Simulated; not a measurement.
# CuTe: levels along high-symmetry lines

```yaml
crystal:
  lattice:
    - [3.10000, 0.00000, 0.00000]
    - [0.00000, 4.02000, 0.00000]
    - [0.00000, 0.00000, 6.86000]
  atoms:
    - { symbol: Cu, position: [0.00000, 0.50000, 0.44900] }
    - { symbol: Cu, position: [0.50000, 0.00000, 0.55100] }
    - { symbol: Te, position: [0.00000, 0.00000, 0.22300] }
    - { symbol: Te, position: [0.50000, 0.50000, 0.77700] }
```

Atom numbers follow the list: Cu1, Cu2, Te3, Te4.

The geometry is COD entry 9011846, unchecked; take it as a test cell.

Spin–orbit coupling is left out, though it moves levels of the heavy atoms by tenths of an eV or more.

Level of theory: DFT, PBE, all-electron LAPW, scalar-relativistic.

The runs use a Γ-centred 11×8×5 k mesh, Fermi–Dirac smearing of 0.05 eV, basis error target 1 meV/atom, no spin polarisation.

Points in fractions of the reciprocal vectors of this cell: Γ (0, 0, 0), X (0.5, 0, 0), S (0.5, 0.5, 0), Y (0, 0.5, 0), Z (0, 0, 0.5), U (0.5, 0, 0.5), R (0.5, 0.5, 0.5), T (0, 0.5, 0.5). The path joins them by straight lines in the order Γ–X–S–Y–Γ–Z–U–R–T; legs that retrace an earlier one aren't tabulated. Energies are in eV from the Fermi level.

Task: List the levels at S between -5 and 5 eV.

Result: -3.87 (×2), -3.66 (×2), -3.26 (×2), -3.10 (×2), -2.25 (×2), -1.85 (×2), -1.76 (×2), 2.16 (×2), 2.46 (×2).

Task: List the levels at T between -5 and 5 eV.

Result: -3.88 (×2), -3.65 (×2), -3.28 (×2), -2.81 (×2), -2.47 (×2), -1.93 (×2), 1.71 (×2), 3.18 (×2).

Task: List the levels at Y between -5 and 5 eV.

Result: -4.70 (×2), -3.50 (×2), -3.28 (×2), -2.97 (×2), -2.47 (×2), -2.34 (×2), 3.16 (×2), 4.43 (×2).

Task: What is the band gap?

Result: none: bands cross the Fermi level, a metal.

The run behind this (4 atoms in its input) needed 3.1 min on one thread of Arm Neoverse V2, with a peak memory of 0.98 GiB. Command: `dft run input.yaml --threads 1 --pin off --max-ram 4096MiB --backend cpu --events-out ev --progress --plain --runs-dir out`. The host was shared with other jobs. The program was a development build.
